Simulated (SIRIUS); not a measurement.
**Zn: equation of state with PBEsol**

The system is Zn.

```
Zn
1.0
     2.67000    0.00000    0.00000
    -1.33500    2.31229    0.00000
     0.00000    0.00000    4.96600
Zn
2
Direct
  0.66667 0.33333 0.75000
  0.33333 0.66667 0.25000
```

- Program: SIRIUS 7.12.0
- Task: equation of state
- Functional: PBEsol
- Potentials or basis: all-electron FP-LAPW
- Cutoff: 167 eV
- Basis: apw+lo standard
- k mesh: 11 × 11 × 6
- Occupations: gaussian, width 0.1 eV
- Spin: no spin polarisation

- Equilibrium volume: 14.19 Å³/atom (rough: see the caveat)
- Bulk modulus at fixed shape and positions: 91 GPa (rough)

Energy against volume, from the lowest point:
```
volume (Å³/atom)  energy (meV/atom)
          14.410               0.00
          14.716               4.06
          15.023              11.36
          15.330              21.41
          15.636              33.45
          15.943              47.59
          16.249              63.81
```

All runs of the series together: 5.3 min on 1 thread of Intel(R) Xeon(R) Platinum 8259CL CPU @ 2.50GHz (Skylake/Cascade Lake), on a shared host.

Caveat: the minimum lies near or beyond the end of the volumes run; the cell was scaled at fixed shape and fractional positions, which overstates the stiffness of a crystal with free parameters, most of all of layers and chains.
